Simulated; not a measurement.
EuCd2Sb2: relaxation of cell and atoms with PBE

The system is EuCd2Sb2.

```
Eu Sb Cd
1.0
     4.74392    0.00000    0.00000
    -2.37196    4.10836    0.00000
     0.00000    0.00000    7.70452
Eu Sb Cd
1 2 2
Direct
  0.00000 0.00000 0.00000
  0.33333 0.66667 0.24559
  0.66667 0.33333 0.75441
  0.33333 0.66667 0.63470
  0.66667 0.33333 0.36530
```

The cell is a database's computed one.

```yaml
Program: an electronic-structure code
Task: relaxation of cell and atoms
Functional: PBE
Potentials_or_basis: built-in PAW
Cutoff: "420 eV (not typed: the program's choice for these potentials)"
k_mesh: 5 × 5 × 3
Occupations: fermi-dirac, width 0.05 eV
Spin: collinear spin, ferromagnetic start
Starting_moments: "[7.0, 0.0, 0.0, 0.0, 0.0] μB"
```

| Item | Value |
| --- | --- |
| Relaxed volume | 30.36 Å³/atom |
| Relaxed cell | a = 4.801 Å, b = 4.801 Å, c = 7.606 Å, α = 90.00°, β = 90.00°, γ = 120.00° |
| Space group after relaxing (to 0.05 Å) | P-3m1 (No. 164) |
| Energy gained by relaxing | 3.0 meV/atom |
| Ionic steps | 5 |
| Pressure after relaxing | 0.0 GPa |
| Band gap on the k mesh | none (metal or under the smearing width) |
| Net moment | 6.94 μB per cell |
| Absolute moment | 7.12 μB per cell |
| Site moments | Eu +6.85; Sb -0.03; Cd -0.00 μB |

The path:
```tsv
step	energy change (eV)	largest force (eV/Å)	volume (Å³)
1	0.0000	0.1299	150.16
2	-0.0112	0.1039	152.86
3	-0.0143	0.0055	152.08
4	-0.0145	0.0007	151.80
5	-0.0150	0.0006	151.80
```

Final structure:
```cif
data_structure
_symmetry_space_group_name_H-M 'P 1'
_symmetry_Int_Tables_number 1
_cell_length_a 4.8006
_cell_length_b 4.8006
_cell_length_c 7.6058
_cell_angle_alpha 90.000
_cell_angle_beta 90.000
_cell_angle_gamma 120.000
_cell_volume 151.80
loop_
_atom_site_label
_atom_site_type_symbol
_atom_site_fract_x
_atom_site_fract_y
_atom_site_fract_z
_atom_site_occupancy
Eu1 Eu 0.00000 0.00000 0.00000 1
Sb1 Sb 0.33333 0.66667 0.24214 1
Sb2 Sb 0.66667 0.33333 0.75786 1
Cd1 Cd 0.33333 0.66667 0.63700 1
Cd2 Cd 0.66667 0.33333 0.36300 1
```

Levels at points of the mesh, in eV from the Fermi level:
Spin up:
```
           k point  band 44  band 45  band 46  band 47  band 48  band 49  band 50  band 51
(0.00, 0.00, 0.00)    -0.29    -0.13     0.21     0.23     0.23     0.35     1.35     1.41
```
Spin down:
```tsv
k point	band 38	band 39	band 40	band 41	band 42	band 43
(0.00, 0.00, 0.00)	-0.68	-0.32	-0.32	0.03	0.32	1.87
```

It took 52 s on 2 threads of Arm Neoverse V1 (shared host), peak memory 0.58 GiB.

Caveat: the plane-wave basis is chosen anew once the cell has moved, so the energies of steps on either side of that aren't comparable; spin-orbit coupling is left out, which moves the levels of the heavy elements; a cell with one magnetic atom can't hold antiferromagnetic order, which such compounds often take; without U or exact exchange the f levels are misplaced, which can close gaps and shift moments and volumes. The state reached can hang on the start; a lower one may exist.
